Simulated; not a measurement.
**ZrO$_{2}$: a jump of C**

Computed with DFT PBE, scalar-relativistic, plane waves, PAW. Settings: 420 eV cutoff, 2×2×2 k-mesh, Gaussian smearing of 0.02 eV, no spin polarisation.

Host crystal, relaxed:

```xyz
6
Lattice="3.6210 0.0000 0.0000 0.0000 3.6210 0.0000 0.0000 0.0000 5.2824" Properties=species:S:1:pos:R:3 pbc="T T T"
Zr    0.0000    0.0000    0.0000
Zr    1.8105    1.8105    2.6412
O     0.0000    1.8105    1.6227
O     0.0000    1.8105    4.2639
O     1.8105    0.0000    3.6597
O     1.8105    0.0000    1.0185
```

In a supercell of 24 host sites, interstitial C hops to an equivalent place, moving 0.71 Å between the relaxed ends. Climbing-image nudged elastic band at fixed cell with images 0 (start) to 4 (end), the path measured over all atoms, converged to 0.05 eV/Å; the order of the saddle wasn't checked, and the small cell leaves errors of about a tenth of an eV.

Supercell rows in host cell vectors: 0 -2 0; 2 0 0; -1 1 1. C was set at (0.000, 0.000, 0.500) of the host cell.

At the relaxed start C has 1 O at 1.31 Å.

(1) What barrier does the band give, and what surrounds the atom at the top?

Answers

(1) 1.62 eV at image 2, where C has 1 O at 1.38 Å.

A run of the PBE path search behind this (25 atoms in its input) took 3.6 min of wall time on 4 threads of AMD EPYC 9R45 (Zen 5), with a peak memory of 1.7 GiB. Command: `dft run input.yaml --threads 4 --pin off --max-ram 10240MiB --backend cpu --events-out ev --progress --plain --runs-dir out`. The machine was shared, and the program was a development build.
